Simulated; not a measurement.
# ZrO$_{2}$: Ir on a Zr site

Computed with an electronic-structure code, DFT PBE, scalar-relativistic, plane waves, PAW. Settings: 420 eV cutoff, 2×2×2 k-mesh, shifted by half a step, Gaussian smearing of 0.01 eV, collinear spin.

Host crystal, relaxed:

```
Zr O
1.0
     3.62100    0.00000    0.00000
     0.00000    3.62100    0.00000
     0.00000    0.00000    5.28244
Zr O
2 4
Direct
  0.00000 0.00000 0.00000
  0.50000 0.50000 0.50000
  0.00000 0.50000 0.30719
  0.00000 0.50000 0.80719
  0.50000 0.00000 0.69281
  0.50000 0.00000 0.19281
```

Supercell of 48 atoms, rows in host cell vectors: 2 0 -1; 0 2 1; 0 -2 1. Atoms relax at the host's cell, keeping the symmetry that the supercell leaves at the site. The cell is small, so energies carry finite-size errors of tenths of an eV. The host's Kohn–Sham gap is 4.03 eV. Atoms are taken from and returned to the elements' standard states.

Spin-orbit coupling is left out, which matters for the bands and energies of heavy elements.

Defect: Ir on a Zr site set at (0.000, 0.000, 0.000) of the host cell. Before relaxation its nearest neighbours are 4 O at 2.08 Å, 4 O at 2.43 Å.

```json
{"charge": "0", "E_f at the valence band top (eV)": "11.00", "moment (μB)": "1.00", "largest move (Å)": "0.09", "atoms near the site": "4 O at 2.02 Å, 4 O at 2.49 Å"}
```

Cost: 5 of the runs behind this needed 7.9 to 92 s of wall time each (median 11 s), on 1 to 4 threads of AMD EPYC 7R43 (Zen 3) or AMD EPYC 9R45 (Zen 5), where recorded. Among them: PBE single point, 7.9 s on 4 threads; PBE relaxation, 92 s on 4 threads. Each time covers all that its run computed. Some machines were shared, so the times are rough. The program was a development build.
